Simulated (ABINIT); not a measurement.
# CuF2 (P4/mmm) in ABINIT: further runs, part 2 of 2

ABINIT 10.8.3 (patched build). The steps go on from the part before.

### Step 3. Relaxation of cell and atoms, PBEsol

Contents of run.abi:

```
pp_dirpath "./"
pseudos "Cu.upf, F.upf"

acell 7.080824576 7.080824576 6.816818498
rprim
     1.0000000000     0.0000000000     0.0000000000
     0.0000000000     1.0000000000     0.0000000000
     0.0000000000     0.0000000000     1.0000000000
ntypat 2
znucl 29 9
natom 3
typat 1 2 2
xred
     0.0000000000     0.0000000000     0.0000000000
     0.0000000000     0.5000000000     0.0000000000
     0.5000000000     0.0000000000     0.0000000000
chkprim 0
chksymtnons 0
tolsym 1.0e-6

ecut 46.0

kptopt 1
ngkpt 5 5 5
nshiftk 1
shiftk 0.0 0.0 0.0

ixc -116133

nband 21
occopt 3
tsmear 0.05 eV

nstep 100
tolvrs 1.0e-10

iomode 3
prtwf 0
prtden 0
prteig 0
prtebands 0
enunit 2

ionmov 2
ntime 60
tolmxf 0.0002
optcell 2
dilatmx 1.08
ecutsm 0.5
```

Potentials or basis: PseudoDojo NC SR PBEsol v0.4.1 standard.

Command:

```
> abinit run.abi > log 2>&1
```

run.abo:

```text
.Version 10.8.3 of ABINIT
 Symmetries : space group P4/m m m (#123); Bravais tP (primitive tetrag.)
================================================================================
 Values of the parameters that define the memory need of the present run
     intxc =       0    ionmov =       2      iscf =       7    lmnmax =       6
     lnmax =       6     mgfft =      48  mpssoang =       3    mqgrid =    3001
     natom =       3  nloc_mem =       1    nspden =       1   nspinor =       1
    nsppol =       1      nsym =      16    n1xccc =    2501    ntypat =       2
    occopt =       3   xclevel =       2
       mpw =        6439          nfft =      110592          nkpt =          18
================================================================================
================================================================================

--------------------------------------------------------------------------------
------------- Echo of variables that govern the present computation ------------
--------------------------------------------------------------------------------
 -outvars: echo values of preprocessed input variables --------
            acell      7.0808245760E+00  7.0808245760E+00  6.8168184980E+00 Bohr
              amu      6.35460000E+01  1.89984032E+01
          chkprim           0
      chksymtnons           0
          dilatmx      1.08000000E+00
             ecut      4.60000000E+01 Hartree
           ecutsm      5.00000000E-01 Hartree
           enunit           2
           ionmov           2
              ixc     -116133
         kptrlatt        5    0    0      0    5    0      0    0    5
          kptrlen      3.40840925E+01
            natom           3
            nband          21
            ngfft          48      48      48
             nkpt          18
            nstep         100
             nsym          16
            ntime          60
           ntypat           2
           occopt           3
          optcell           2
           prtden           0
        prtebands           0
           prteig           0
            prtwf           0
          spgroup         123
           tolmxf      2.00000000E-04
           tolsym      1.00000000E-06
           tolvrs      1.00000000E-10
           tsmear      1.83746611E-03 Hartree
            typat      1  2  2
           xangst      0.0000000000E+00  0.0000000000E+00  0.0000000000E+00
                       0.0000000000E+00  1.8735054987E+00  0.0000000000E+00
                       1.8735054987E+00  0.0000000000E+00  0.0000000000E+00
            xcart      0.0000000000E+00  0.0000000000E+00  0.0000000000E+00
                       0.0000000000E+00  3.5404122880E+00  0.0000000000E+00
                       3.5404122880E+00  0.0000000000E+00  0.0000000000E+00
             xred      0.0000000000E+00  0.0000000000E+00  0.0000000000E+00
                       0.0000000000E+00  5.0000000000E-01  0.0000000000E+00
                       5.0000000000E-01  0.0000000000E+00  0.0000000000E+00
            znucl       29.00000    9.00000

================================================================================

 chkinp: Checking input parameters for consistency.

================================================================================
== DATASET  1 ==================================================================

--- !DatasetInfo
iteration_state: {dtset: 1, }
dimensions: {natom: 3, nkpt: 18, mband: 21, nsppol: 1, nspinor: 1, nspden: 1, mpw: 6439, }
cutoff_energies: {ecut:  46.0, pawecutdg:  -1.0, }
electrons: {nelect:   3.30000000E+01, charge:   0.00000000E+00, occopt:   3.00000000E+00, tsmear:   1.83746611E-03, }
meta: {optdriver: 0, ionmov: 2, optcell: 2, iscf: 7, paral_kgb: 0, }
...
[... 1003 lines left out ...]

---SELF-CONSISTENT-FIELD CONVERGENCE--------------------------------------------

--- !BeginCycle
iteration_state: {dtset: 1, itime: 10, icycle: 1, }
solver: {iscf: 7, nstep: 100, nline: 4, wfoptalg: 0, }
tolerances: {tolvrs: 1.00E-10, }
...
[... 93 lines left out ...]
 Difference of energy with previous step (new-old):
           Absolute (Ha)=-2.69784E-07
           Relative     =-1.13092E-09

 At Broyd/MD step  10, gradients are converged :
  max grad (force/stress) = 5.5658E-06 < tolmxf= 2.0000E-04 ha/bohr (free atoms)

================================================================================

 ----iterations are completed or convergence reached----

 Mean square residual over all n,k,spin=   86.582E-13; max=  30.907E-10
 reduced coordinates (array xred) for    3 atoms
       0.000000000000      0.000000000000      0.000000000000
       0.000000000000      0.500000000000      0.000000000000
       0.500000000000      0.000000000000      0.000000000000
 rms dE/dt=  0.0000E+00; max dE/dt=  0.0000E+00; dE/dt below (all hartree)
    1       0.000000000000      0.000000000000      0.000000000000
    2       0.000000000000      0.000000000000      0.000000000000
    3       0.000000000000      0.000000000000      0.000000000000

 cartesian coordinates (angstrom) at end:
    1      0.00000000000000     0.00000000000000     0.00000000000000
    2      0.00000000000000     1.84519811383310     0.00000000000000
    3      1.84519811383310     0.00000000000000     0.00000000000000

 cartesian forces (hartree/bohr) at end:
    1     -0.00000000000000    -0.00000000000000    -0.00000000000000
    2     -0.00000000000000    -0.00000000000000    -0.00000000000000
    3     -0.00000000000000    -0.00000000000000    -0.00000000000000
 frms,max,avg= 0.0000000E+00 0.0000000E+00   0.000E+00  0.000E+00  0.000E+00 h/b

 cartesian forces (eV/Angstrom) at end:
    1     -0.00000000000000    -0.00000000000000    -0.00000000000000
    2     -0.00000000000000    -0.00000000000000    -0.00000000000000
    3     -0.00000000000000    -0.00000000000000    -0.00000000000000
 frms,max,avg= 0.0000000E+00 0.0000000E+00   0.000E+00  0.000E+00  0.000E+00 e/A
 length scales=  6.973838166372  6.973838166372  6.315016011055 bohr
              =  3.690396227666  3.690396227666  3.341762557271 angstroms
 Fermi (or HOMO) energy (hartree) =  -0.00084   Average Vxc (hartree)=  -0.32879
 Eigenvalues (hartree) for nkpt=  18  k points:
 kpt#   1, nband= 21, wtk=  0.00800, kpt=  0.0000  0.0000  0.0000 (reduced coord)
  -4.10086   -2.54966   -2.54966   -2.52464   -0.83172   -0.80295   -0.19787   -0.19787
  -0.12305   -0.09221   -0.09192   -0.09192   -0.07289   -0.06612   -0.05615   -0.05615
  -0.05593    0.11690    0.40252    0.52491    0.53852
      occupation numbers for kpt#   1
   2.00000    2.00000    2.00000    2.00000    2.00000    2.00000    2.00000    2.00000
   2.00000    2.00000    2.00000    2.00000    2.00000    2.00000    2.00000    2.00000
   2.00000    0.00000    0.00000    0.00000    0.00000
 prteigrs : prtvol=0 or 1, do not print more k-points.

 Fermi (or HOMO) energy (eV) =  -0.02297   Average Vxc (eV)=  -8.94686
 Eigenvalues (   eV  ) for nkpt=  18  k points:
 kpt#   1, nband= 21, wtk=  0.00800, kpt=  0.0000  0.0000  0.0000 (reduced coord)
-111.59004  -69.37986  -69.37986  -68.69892  -22.63237  -21.84928   -5.38442   -5.38442
  -3.34840   -2.50918   -2.50121   -2.50121   -1.98344   -1.79929   -1.52805   -1.52805
  -1.52206    3.18098   10.95305   14.28354   14.65400
 prteigrs : prtvol=0 or 1, do not print more k-points.

--- !EnergyTerms
iteration_state     : {dtset: 1, itime: 10, icycle: 1, }
comment             : Components of total free energy in Hartree
kinetic             :  1.19354779468078E+02
hartree             :  1.06735370156951E+02
xc                  : -3.38688665670394E+01
Ewald energy        : -1.08528215131877E+02
psp_core            :  3.37721890326139E+00
local_psp           : -2.86785398571022E+02
non_local_psp       : -3.88369800586503E+01
internal            : -2.38552091800299E+02
'-kT*entropy'       : -2.11520063455871E-04
total_energy        : -2.38552303320362E+02
total_energy_eV     : -6.49133886551879E+03
band_energy         : -2.89617729443720E+01
...

 Cartesian components of stress tensor (hartree/bohr^3)
  sigma(1 1)=  5.56582891E-08  sigma(3 2)=  0.00000000E+00
  sigma(2 2)=  5.56582891E-08  sigma(3 1)=  0.00000000E+00
  sigma(3 3)=  1.03849525E-08  sigma(2 1)=  0.00000000E+00

-Cartesian components of stress tensor (GPa)         [Pressure= -1.1935E-03 GPa]
- sigma(1 1)=  1.63752340E-03  sigma(3 2)=  0.00000000E+00
- sigma(2 2)=  1.63752340E-03  sigma(3 1)=  0.00000000E+00
- sigma(3 3)=  3.05535851E-04  sigma(2 1)=  0.00000000E+00

== END DATASET(S) ==============================================================
================================================================================

 -outvars: echo values of variables after computation  --------
            acell      6.9738381664E+00  6.9738381664E+00  6.3150160111E+00 Bohr
           etotal     -2.3855230332E+02
            fcart     -0.0000000000E+00 -0.0000000000E+00 -0.0000000000E+00
                      -0.0000000000E+00 -0.0000000000E+00 -0.0000000000E+00
                      -0.0000000000E+00 -0.0000000000E+00 -0.0000000000E+00
           strten      5.5658289142E-08  5.5658289146E-08  1.0384952499E-08
                       0.0000000000E+00  0.0000000000E+00  0.0000000000E+00
           xangst      0.0000000000E+00  0.0000000000E+00  0.0000000000E+00
                       0.0000000000E+00  1.8451981138E+00  0.0000000000E+00
                       1.8451981138E+00  0.0000000000E+00  0.0000000000E+00
             xred      0.0000000000E+00  0.0000000000E+00  0.0000000000E+00
                       0.0000000000E+00  5.0000000000E-01  0.0000000000E+00
                       5.0000000000E-01  0.0000000000E+00  0.0000000000E+00
 Calculation completed.
```

Hardware: 1 thread of Arm Neoverse V2, shared host.

Results:

| Item | Value |
| --- | --- |
| Free energy | -6491.3389 eV |
| Relaxed volume | 15.17 Å³/atom |
| Relaxed cell | a = 3.690 Å, b = 3.690 Å, c = 3.342 Å, α = 90.00°, β = 90.00°, γ = 90.00° |
| Space group after relaxing (to 0.05 Å) | P4/mmm (No. 123) |
| Energy gained by relaxing | 8.3 meV/atom |
| Ionic steps | 10 |
| Pressure after relaxing | 0.0 GPa |
| Band gap on the k mesh | none (metal or under the smearing width) |
| Valence electrons inside the program's atomic spheres | Cu 17.25; F 7.10 |

The path:
| step | energy change (eV) | largest force (eV/Å) | pressure (GPa) | volume (Å³) |
| --- | --- | --- | --- | --- |
| 1 | 0.0000 | 0.0000 | -3.22 | 50.65 |
| 2 | -0.0125 | 0.0000 | -2.24 | 50.15 |
| 3 | -0.0230 | 0.0000 | 0.14 | 49.07 |
| 4 | -0.0231 | 0.0000 | -0.04 | 49.14 |
| 5 | -0.0231 | 0.0000 | -0.04 | 49.14 |
| 6 | -0.0237 | 0.0000 | 0.37 | 47.49 |
| 7 | -0.0242 | 0.0000 | 0.53 | 45.98 |
| 8 | -0.0247 | 0.0000 | 0.33 | 45.23 |
| 9 | -0.0248 | 0.0000 | -0.05 | 45.66 |
| 10 | -0.0248 | 0.0000 | 0.00 | 45.51 |

Final structure:
```
Cu F
1.0
     3.69040    0.00000    0.00000
     0.00000    3.69040    0.00000
     0.00000    0.00000    3.34176
Cu F
1 2
Direct
  0.00000 0.00000 0.00000
  0.00000 0.50000 0.00000
  0.50000 0.00000 0.00000
```

Caveat: an odd number of electrons without spin polarisation forces a metal; a magnetic or distorted state may lie lower; the run has no spin polarisation; semilocal functionals often make such compounds metallic where correlation or magnetic order opens a gap, which also shifts bond lengths. With open d or f shells a metallic result of PBEsol can be an artefact of self-interaction; +U or a hybrid may open a gap.
